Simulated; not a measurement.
## CaPb3: energy against volume and a worked fit

Symmetry: Pm-3m, No. 221, cubic system. The conventional cell has a = 4.891 Å, b = 4.891 Å, c = 4.891 Å, α = 90.00°, β = 90.00°, γ = 90.00°. Pb (site symmetry 4/mmm) is surrounded by 8 Pb at 3.46 Å and 4 Ca at 3.46 Å. Ca (site symmetry m-3m) has 12 Pb at 3.46 Å as nearest neighbours.

The cell was scaled at fixed shape and fractions and run with an electronic-structure code, all-electron LAPW, scalar-relativistic; PBEsol, k mesh 6 × 6 × 6 on the cell of 4 atoms, fermi-dirac occupations of 0.05 eV, no spin polarisation, no spin-orbit coupling. Energies are those that the program minimises, any entropy of the smearing included. For a metal such a mesh isn't converged to the digits shown.

```csv
V (Å³/atom),energy over the lowest row (meV/atom)
27.4955,7.742
28.0805,?
28.6655,0.000
29.2505,1.346
29.8355,5.651
30.4205,12.584
31.0055,21.861
```

Q: Fit the third-order Birch-Murnaghan form, give V0, B0 and B′, and predict the energy left open.

A: With y = (V0/V)^(2/3), E = E0 + (9 V0 B0/16) [(y - 1)³ B′ + (y - 1)² (6 - 4y)]. Least squares through the rows shown give V0 = 28.7112 Å³/atom, E0 = -0.009 meV, B0 = 44.36 GPa (1 eV/Å³ = 160.218 GPa) and B′ = 4.82, with a largest miss of 0.005 meV. At V = 28.0805 the form with these constants gives 1.993 meV; the run gave 1.990 meV an atom.

The PBEsol equation of state behind this (4 atoms in its input) took 92 s (wall time) on 2 threads of Arm Neoverse V2. The host was shared with other jobs. The program was a development build.
